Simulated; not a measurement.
HgS:

```
Hg S
1.0
     0.00000    2.92585    2.92585
     2.92585    0.00000    2.92585
     2.92585    2.92585    0.00000
Hg S
1 1
Direct
  0.00000 0.00000 0.00000
  0.75000 0.75000 0.75000
```

Measurements of this composition are mostly on another form, of space group No. 152.

Base run:

| Item | Value |
| --- | --- |
| Program | unnamed code |
| Functional | HSE06 |
| Potentials or basis | all-electron PAW datasets made for the crystal |
| Cutoff | 290 eV (chosen from the basis error) |
| k mesh | 6 × 6 × 6 |
| Occupations | fermi-dirac, width 0.05 eV |
| Spin | no spin polarisation |

Its results: band gap on the k mesh 0.43 eV, direct; pressure 2.4 GPa.

Question: The run is repeated on the same cell with these changes: functional from HSE06 to PBEsol; cutoff from 290 eV (chosen from the basis error) to 260 eV (chosen from the basis error). What comes out?

Answer: Band gap on the k mesh none (metal or under the smearing width); pressure 0.8 GPa.

HSE06 gives the wider gap, since exact exchange removes part of the self-interaction.

Caveats: the program warned that the printed levels may be off, so bands, gaps and densities of states are rough (some runs); spin-orbit coupling is left out, which moves the levels of the heavy elements (some runs); the k mesh is thin for a metal, which can move the energy by tens of meV per atom (some runs).

The runs don't all hold the same shells in valence.

Wall times with 2 atoms in the input: PBEsol single point, 6.2 s; HSE06 single point, 6.5 min. They ran on 2 threads of Intel Xeon at 2.5 GHz (Skylake/Cascade Lake). Launch command: `dft run input.yaml --threads 2 --pin off --max-ram 8192MiB --backend cpu --events-out ev --progress --plain --runs-dir out`. This isn't a like-for-like benchmark. The hosts were shared with other jobs. The program was a development build.
